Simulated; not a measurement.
# TiMo under changes of volume

One of the cells (15.989 Å³/atom); the others are scaled copies at fixed shape and fractional positions:

```xyz
2
Lattice="1.5936 -2.3604 0.0000 1.5936 2.3604 0.0000 0.0000 0.0000 4.2507" Properties=species:S:1:pos:R:3 pbc="T T T"
Mo    0.0000    0.0000    0.0000
Ti    1.5936    0.0000    2.1254
```

The cell comes from a database or a generator and needn't be the stable form of this composition.

| Item | Value |
| --- | --- |
| Program | unnamed code |
| Functional | PBEsol |
| Potentials or basis | built-in PAW |
| Cutoff | 420 eV (not typed: the program's choice for these potentials) |
| k mesh | 10 × 10 × 6 |
| Occupations | fermi-dirac, width 0.05 eV |
| Spin | no spin polarisation |

```csv
volume (Å³/atom),energy over the lowest point (meV/atom),pressure (GPa)
15.030,5.01,4.7
15.350,0.00,0.6
15.669,2.88,-3.2
15.989,?,?
16.309,29.40,-9.7
16.629,51.76,-12.5
16.948,79.43,-15.0
```

Problem. What does the run at 15.989 Å³/atom give?

Solution. Energy over the lowest point 12.91 meV/atom; pressure -6.6 GPa.

Worked out: A Birch-Murnaghan fit of order 3 (a polynomial in V^(-2/3)) to the other rows has its minimum at 15.39 Å³/atom with B0 = V·E''(V) = 187 GPa and B' = 3.7 at fixed shape and positions, which overstates the stiffness. It gives 12.89 meV/atom at 15.989 Å³/atom, against the run's 12.91, and -dE/dV = -6.7 GPa, against -6.6.

Energies are extrapolated to zero smearing.

Caveats: the PAW data sets come from PBE, with cores solved anew for the run's functional, which leaves a small shift of forces and pressure.

Time and hardware: 7 timed runs behind this (PBEsol single point; inputs of 2 atoms) needed 3.2 to 4.9 s of wall time each (median 4.5 s), on one thread of Intel Xeon at 2.3 GHz. Launch command: `dft run input.yaml --threads 1 --pin off --max-ram 3584MiB --backend cpu --events-out ev --progress --plain --runs-dir out`. The hosts were shared, and the program was a development build.
